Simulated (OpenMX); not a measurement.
# ZrB2 (P6/mmm) in OpenMX: reference runs

How does ZrB2 come out in PBE? The cell is run as given and disturbed.

Everything below comes from runs of OpenMX 3.8.5. Logs are shortened: lines on timing, memory, paths and dates and some standing lists are left out, and cuts for length are marked.

### 1 The crystal as given

Symmetry: P6/mmm, No. 191, hexagonal system. The conventional cell has a = 3.170 Å, b = 3.170 Å, c = 3.533 Å, α = 90.00°, β = 90.00°, γ = 120.00°. Zr (site symmetry 6/mmm) is surrounded by 12 B at 2.54 Å. B (site symmetry -6m2) has 3 B at 1.83 Å as nearest neighbours.

### 2 Single point, PBE

Contents of ZrB2.dat:

```
System.CurrrentDirectory             ./
System.Name                          ZrB2
DATA.PATH                            ./DFT_DATA13
level.of.stdout                      1
level.of.fileout                     0
Species.Number                       2
<Definition.of.Atomic.Species
  Zr  Zr7.0-s3p2d2           Zr_PBE13
  B   B7.0-s2p2d1            B_PBE13
Definition.of.Atomic.Species>

Atoms.Number                         3
Atoms.SpeciesAndCoordinates.Unit     FRAC
<Atoms.SpeciesAndCoordinates
    1  Zr    0.0000000000    0.0000000000    0.0000000000   6.000  6.000
    2  B     0.6666666667    0.3333333333    0.5000000000   1.500  1.500
    3  B     0.3333333333    0.6666666667    0.5000000000   1.500  1.500
Atoms.SpeciesAndCoordinates>

Atoms.UnitVectors.Unit               Ang
<Atoms.UnitVectors
     3.1700000000    0.0000000000    0.0000000000
    -1.5850000000    2.7453005300    0.0000000000
     0.0000000000    0.0000000000    3.5330000000
Atoms.UnitVectors>

scf.XcType                           GGA-PBE
scf.SpinPolarization                 off
scf.ElectronicTemperature            580.226
scf.energycutoff                     400.0
scf.maxIter                          100
scf.EigenvalueSolver                 band
scf.Kgrid                            11 11 9
scf.Mixing.Type                      rmm-diisk
scf.Init.Mixing.Weight               0.05
scf.Min.Mixing.Weight                0.001
scf.Max.Mixing.Weight                0.3
scf.Mixing.History                   25
scf.Mixing.StartPulay                8
scf.criterion                        1.0e-8
scf.stress.tensor                    on
MD.Type                              nomd
```

Potentials or basis: OpenMX 2013 PBE set, Zr7.0-s3p2d2, B7.0-s2p2d1, grid cutoff 400 Ry.

Run with:

```bash
$ openmx ZrB2.dat -nt 1 > ZrB2.std
```

ZrB2.out:

```text
Required cutoff energy (Ryd) for 3D-grids = 400.0000
      Used cutoff energy (Ryd) for 3D-grids = 375.5106, 375.5106, 390.5830
  Num. of grids of a-, b-, and c-axes = 32, 32, 42

  Num.Grid1.    32
  Num.Grid2.    32
  Num.Grid3.    42

  Cell_Volume =    207.486240130957 (Bohr^3)
  GridVol     =      0.004824363842 (Bohr^3)
  Cell vectors (bohr) of the grid cell (gtv)
    gtv_a =  0.187200980744,  0.000000000000,  0.000000000000
    gtv_b = -0.093600490372,  0.162120804938,  0.000000000000
    gtv_c =  0.000000000000,  0.000000000000,  0.158961950420
    |gtv_a| =  0.187200980744
    |gtv_b| =  0.187200980744
    |gtv_c| =  0.158961950420

***********************************************************

***********************************************************
                  SCF history at MD= 1
***********************************************************

   SCF=   1  NormRD=  1.000000000000  Uele= -15.805078081344
   SCF=   2  NormRD=  1.148637296540  Uele= -15.843225209205
   SCF=   3  NormRD=  1.097228607555  Uele= -15.855157943580
   SCF=   4  NormRD=  0.538826770219  Uele= -15.989367688874
   SCF=   5  NormRD=  0.249459006902  Uele= -16.056059740649
   SCF=   6  NormRD=  0.153273780835  Uele= -16.067478718491
   SCF=   7  NormRD=  0.103891163421  Uele= -16.065201964936
   SCF=   8  NormRD=  0.071824518558  Uele= -16.061066544129
   SCF=   9  NormRD=  0.008941568692  Uele= -16.047792902643
   SCF=  10  NormRD=  0.002289188167  Uele= -16.050972681670
   SCF=  11  NormRD=  0.000070123198  Uele= -16.050482562680
   SCF=  12  NormRD=  0.000008133616  Uele= -16.050480115777
   SCF=  13  NormRD=  0.000000617097  Uele= -16.050477751593
   SCF=  14  NormRD=  0.000000087671  Uele= -16.050477555640
   SCF=  15  NormRD=  0.000000003117  Uele= -16.050477546979

***********************************************************
        Total energy (Hartree) at MD = 1
***********************************************************

  Uele.        -16.050477546979

  Ukin.         18.710256935050
  UH0.        -994.322938407467
  UH1.           0.020743889184
  Una.         -31.943429794710
  Unl.           8.571017648671
  Uxc0.         -5.087903384947
  Uxc1.         -5.087903384947
  Ucore.       954.791829515499
  Uhub.          0.000000000000
  Ucs.           0.000000000000
  Uzs.           0.000000000000
  Uzo.           0.000000000000
  Uef.           0.000000000000
  UvdW           0.000000000000
  Utot.        -54.348326983667

  Note:
[... 19 lines left out ...]
  (see also PRB 72, 045121(2005) for the energy contributions)

  Chemical potential (Hartree)      -0.260724514212

***********************************************************
           Eigenvalues (Hartree) of SCF KS-eq.
***********************************************************

   Chemical Potential (Hatree) =  -0.26072451421232
   Number of States            =  18.00000000000004
   Eigenvalues
              Up-spin           Down-spin

   kloop=0
   k1=  -0.45454 k2=  -0.45455 k3=  -0.44444

    1   -2.03907990550793  -2.03907990550793
    2   -1.25640068704543  -1.25640068704543
    3   -1.24966503707321  -1.24966503707321
    4   -1.23268047930635  -1.23268047930635
    5   -0.62047731252186  -0.62047731252186
    6   -0.52530360032731  -0.52530360032731
[... 8 lines left out ...]
   15    0.03286557354356   0.03286557354356
   16    0.12548433599393   0.12548433599393
   [... 29 higher levels ...]

   kloop=1
   k1=  -0.45454 k2=  -0.45455 k3=  -0.33333

    1   -2.03920009318572  -2.03920009318572
    2   -1.25688915103149  -1.25688915103149
    3   -1.24741277921655  -1.24741277921655
    4   -1.23312760624221  -1.23312760624221
    5   -0.61106359116110  -0.61106359116110
    6   -0.54168041980985  -0.54168041980985
[... 8 lines left out ...]
   15    0.04249261233489   0.04249261233489
   16    0.16028838330034   0.16028838330034
   [... 29 higher levels ...]

   [... 542 further k-points ...]

   kloop=544
   k1=   0.00000 k2=  -0.00000 k3=   0.00000

    1   -2.04408864448819  -2.04408864448819
    2   -1.24623646962949  -1.24623646962949
    3   -1.22443028593215  -1.22443028593215
    4   -1.22437290142763  -1.22437290142763
    5   -0.72808012202021  -0.72808012202021
    6   -0.35744028957240  -0.35744028957240
[... 8 lines left out ...]
   15   -0.06052958048194  -0.06052958048194
   16   -0.01934279236293  -0.01934279236293
   [... 29 higher levels ...]

***********************************************************
                   Mulliken populations
***********************************************************

  Total spin moment (muB)   0.000000000

                    Up spin      Down spin     Sum           Diff
      1   Zr      5.987900430  5.987900430  11.975800861   0.000000000
      2    B      1.506049785  1.506049785   3.012099570   0.000000000
      3    B      1.506049785  1.506049785   3.012099570   0.000000000

 Sum of MulP: up   =     9.00000 down          =     9.00000
              total=    18.00000 ideal(neutral)=    18.00000

  Decomposed Mulliken populations

    1   Zr          Up spin      Down spin     Sum           Diff
            multiple
  s           0    1.004645646  1.004645646   2.009291291   0.000000000
   sum over m      1.004645646  1.004645646   2.009291291   0.000000000
  s           1    0.238369575  0.238369575   0.476739150   0.000000000
   sum over m      0.238369575  0.238369575   0.476739150   0.000000000
  s           2    0.010571902  0.010571902   0.021143805   0.000000000
   sum over m      0.010571902  0.010571902   0.021143805   0.000000000
   sum over m+mul  1.253587123  1.253587123   2.507174245   0.000000000
  px          0    1.003885841  1.003885841   2.007771682   0.000000000
  py          0    1.003878317  1.003878317   2.007756635   0.000000000
  pz          0    1.005778667  1.005778667   2.011557334   0.000000000
   sum over m      3.013542825  3.013542825   6.027085651   0.000000000
  px          1    0.104482630  0.104482630   0.208965260   0.000000000
  py          1    0.104592852  0.104592852   0.209185704   0.000000000
  pz          1    0.145299763  0.145299763   0.290599527   0.000000000
   sum over m      0.354375246  0.354375246   0.708750491   0.000000000
   sum over m+mul  3.367918071  3.367918071   6.735836142   0.000000000
  d3z^2-r^2   0    0.253766196  0.253766196   0.507532392   0.000000000
  dx^2-y^2    0    0.290265977  0.290265977   0.580531953   0.000000000
  dxy         0    0.290705712  0.290705712   0.581411424   0.000000000
  dxz         0    0.273066133  0.273066133   0.546132266   0.000000000
  dyz         0    0.273019480  0.273019480   0.546038961   0.000000000
   sum over m      1.380823498  1.380823498   2.761646997   0.000000000
  d3z^2-r^2   1   -0.006577253 -0.006577253  -0.013154506   0.000000000
  dx^2-y^2    1   -0.001821810 -0.001821810  -0.003643619   0.000000000
  dxy         1   -0.001770630 -0.001770630  -0.003541260   0.000000000
  dxz         1   -0.002122254 -0.002122254  -0.004244507   0.000000000
  dyz         1   -0.002136315 -0.002136315  -0.004272631   0.000000000
   sum over m     -0.014428262 -0.014428262  -0.028856523   0.000000000
   sum over m+mul  1.366395237  1.366395237   2.732790474   0.000000000

    2    B          Up spin      Down spin     Sum           Diff
            multiple
  s           0    0.383964405  0.383964405   0.767928811   0.000000000
   sum over m      0.383964405  0.383964405   0.767928811   0.000000000
  s           1   -0.000100709 -0.000100709  -0.000201418   0.000000000
   sum over m     -0.000100709 -0.000100709  -0.000201418   0.000000000
   sum over m+mul  0.383863697  0.383863697   0.767727393   0.000000000
  px          0    0.368392182  0.368392182   0.736784365   0.000000000
  py          0    0.368240780  0.368240780   0.736481560   0.000000000
  pz          0    0.364083445  0.364083445   0.728166891   0.000000000
   sum over m      1.100716408  1.100716408   2.201432816   0.000000000
  px          1   -0.010009331 -0.010009331  -0.020018663   0.000000000
  py          1   -0.010029141 -0.010029141  -0.020058281   0.000000000
  pz          1   -0.019608525 -0.019608525  -0.039217050   0.000000000
   sum over m     -0.039646997 -0.039646997  -0.079293994   0.000000000
   sum over m+mul  1.061069411  1.061069411   2.122138822   0.000000000
  d3z^2-r^2   0    0.011493647  0.011493647   0.022987294   0.000000000
  dx^2-y^2    0    0.014767499  0.014767499   0.029534998   0.000000000
  dxy         0    0.014766578  0.014766578   0.029533157   0.000000000
  dxz         0    0.010047313  0.010047313   0.020094627   0.000000000
  dyz         0    0.010041640  0.010041640   0.020083280   0.000000000
   sum over m      0.061116677  0.061116677   0.122233355   0.000000000
   sum over m+mul  0.061116677  0.061116677   0.122233355   0.000000000

    3    B          Up spin      Down spin     Sum           Diff
            multiple
  s           0    0.383964405  0.383964405   0.767928811   0.000000000
   sum over m      0.383964405  0.383964405   0.767928811   0.000000000
  s           1   -0.000100709 -0.000100709  -0.000201418   0.000000000
   sum over m     -0.000100709 -0.000100709  -0.000201418   0.000000000
   sum over m+mul  0.383863697  0.383863697   0.767727393   0.000000000
  px          0    0.368392182  0.368392182   0.736784365   0.000000000
  py          0    0.368240780  0.368240780   0.736481560   0.000000000
  pz          0    0.364083445  0.364083445   0.728166891   0.000000000
   sum over m      1.100716408  1.100716408   2.201432816   0.000000000
  px          1   -0.010009331 -0.010009331  -0.020018663   0.000000000
  py          1   -0.010029141 -0.010029141  -0.020058281   0.000000000
  pz          1   -0.019608525 -0.019608525  -0.039217050   0.000000000
   sum over m     -0.039646997 -0.039646997  -0.079293994   0.000000000
   sum over m+mul  1.061069411  1.061069411   2.122138822   0.000000000
  d3z^2-r^2   0    0.011493647  0.011493647   0.022987294   0.000000000
  dx^2-y^2    0    0.014767499  0.014767499   0.029534998   0.000000000
  dxy         0    0.014766578  0.014766578   0.029533157   0.000000000
  dxz         0    0.010047313  0.010047313   0.020094627   0.000000000
  dyz         0    0.010041640  0.010041640   0.020083280   0.000000000
   sum over m      0.061116677  0.061116677   0.122233355   0.000000000
   sum over m+mul  0.061116677  0.061116677   0.122233355   0.000000000

***********************************************************
       xyz-coordinates (Ang) and forces (Hartree/Bohr)
***********************************************************

<coordinates.forces
  3
    1    Zr     0.00000   0.00000   0.00000   0.000000000036  0.000000000000  0.000000000000
    2     B     1.58500   0.91510   1.76650   0.000022723073  0.000135404902 -0.000000001414
    3     B    -0.00000   1.83020   1.76650  -0.000022723108 -0.000135404902  0.000000001414
coordinates.forces>

***********************************************************
       Fractional coordinates of the final structure
***********************************************************

     1     Zr     0.00000000000000   0.00000000000000   0.00000000000000
     2      B     0.66666666670000   0.33333333330000   0.50000000000000
     3      B     0.33333333330000   0.66666666670000   0.50000000000000
```

Run time: 2.3 min. Hardware: 1 thread of AMD EPYC 9R45 (Zen 5), shared host; peak memory 0.82 GiB.

Results:

- Free energy: -1478.8948 eV
- Pressure: 2.0 GPa
- Largest force: 0.007 eV/Å
- Band gap on the k mesh: none (metal or under the smearing width)
- Mulliken charges: Zr +0.02; B -0.01 e

Forces on the atoms (eV/Å):
```
Zr   0.000  0.000  0.000
B    0.001  0.007  0.000
B   -0.001 -0.007  0.000
```

Caveat: Mulliken charges move with the basis; the basis of atomic orbitals isn't converged, which shifts pressures, moduli and gaps.

### 3 Single point, PBE (atoms moved at random, drawn with an rms of 0.05 Å)

Edit ZrB2.dat of step 2 so:

```diff
@@ -14,5 +14,5 @@
 <Atoms.SpeciesAndCoordinates
-    1  Zr    0.0000000000    0.0000000000    0.0000000000   6.000  6.000
-    2  B     0.6666666667    0.3333333333    0.5000000000   1.500  1.500
-    3  B     0.3333333333    0.6666666667    0.5000000000   1.500  1.500
+    1  Zr    0.0005520000    0.0210970000   -0.0087420000   6.000  6.000
+    2  B     0.6546680000    0.3300410000    0.4957830000   1.500  1.500
+    3  B     0.3421360000    0.6650570000    0.5141110000   1.500  1.500
 Atoms.SpeciesAndCoordinates>
```

Potentials or basis: OpenMX 2013 PBE set, Zr7.0-s3p2d2, B7.0-s2p2d1, grid cutoff 400 Ry.

Run with:

```bash
$ openmx ZrB2.dat -nt 1 > ZrB2.std
```

ZrB2.out:

```text
Required cutoff energy (Ryd) for 3D-grids = 400.0000
      Used cutoff energy (Ryd) for 3D-grids = 375.5106, 375.5106, 390.5830
  Num. of grids of a-, b-, and c-axes = 32, 32, 42

  Num.Grid1.    32
  Num.Grid2.    32
  Num.Grid3.    42

  Cell_Volume =    207.486240130957 (Bohr^3)
  GridVol     =      0.004824363842 (Bohr^3)
  Cell vectors (bohr) of the grid cell (gtv)
    gtv_a =  0.187200980744,  0.000000000000,  0.000000000000
    gtv_b = -0.093600490372,  0.162120804938,  0.000000000000
    gtv_c =  0.000000000000,  0.000000000000,  0.158961950420
    |gtv_a| =  0.187200980744
    |gtv_b| =  0.187200980744
    |gtv_c| =  0.158961950420

***********************************************************

***********************************************************
                  SCF history at MD= 1
[... 227 lines left out ...]
  py          1   -0.010014745 -0.010014745  -0.020029489   0.000000000
  pz          1   -0.019432212 -0.019432212  -0.038864424   0.000000000
   sum over m     -0.039060774 -0.039060774  -0.078121547   0.000000000
   sum over m+mul  1.058741728  1.058741728   2.117483457   0.000000000
  d3z^2-r^2   0    0.011540360  0.011540360   0.023080721   0.000000000
  dx^2-y^2    0    0.014883599  0.014883599   0.029767197   0.000000000
  dxy         0    0.014760072  0.014760072   0.029520145   0.000000000
  dxz         0    0.010677685  0.010677685   0.021355371   0.000000000
  dyz         0    0.009667827  0.009667827   0.019335655   0.000000000
   sum over m      0.061529544  0.061529544   0.123059088   0.000000000
   sum over m+mul  0.061529544  0.061529544   0.123059088   0.000000000

***********************************************************
       xyz-coordinates (Ang) and forces (Hartree/Bohr)
***********************************************************

<coordinates.forces
  3
    1    Zr    -0.03169   0.05792   3.50211   0.007517100975 -0.016767830792  0.014476886366
    2     B     1.55218   0.90606   1.75160   0.010639523165  0.008063890052  0.000400625433
    3     B     0.03046   1.82578   1.81635  -0.018146825028  0.008729904678 -0.014856720334
coordinates.forces>

***********************************************************
       Fractional coordinates of the final structure
***********************************************************

     1     Zr     0.00055200000000   0.02109700000000   0.99125800000000
     2      B     0.65466800000000   0.33004100000000   0.49578300000000
     3      B     0.34213600000000   0.66505700000000   0.51411100000000
```

ZrB2.std:

```text
*******************************************************
 Welcome to OpenMX   Ver. 3.8.5
 Copyright (C), 2002-2014, T. Ozaki
 OpenMX comes with ABSOLUTELY NO WARRANTY.
 This is free software, and you are welcome to
 redistribute it under the constitution of the GNU-GPL.
*******************************************************
[... 224 lines left out ...]
  Uzs   =       0.000000000000
  Uzo   =       0.000000000000
  Uef   =       0.000000000000
  UvdW  =       0.000000000000
  Utot  =     -54.345065841591

*******************************************************
             MD or geometry opt. at MD = 1
*******************************************************

outputting data on grids to files...

The calculation was normally finished.
```

It took 2.4 min on 1 thread of AMD EPYC 9R45 (Zen 5), shared host; peak memory 0.82 GiB.

What came out:

- Free energy: -1478.8062 eV
- Pressure: 3.0 GPa
- Largest force: 1.287 eV/Å
- Band gap on the k mesh: none (metal or under the smearing width)
- Mulliken charges: Zr +0.02; B -0.01 e

Forces on the atoms (eV/Å):
```
Zr   0.387 -0.862  0.744
B    0.547  0.415  0.021
B   -0.933  0.449 -0.764
```

Caveat: Mulliken charges move with the basis; the basis of atomic orbitals isn't converged, which shifts pressures, moduli and gaps.
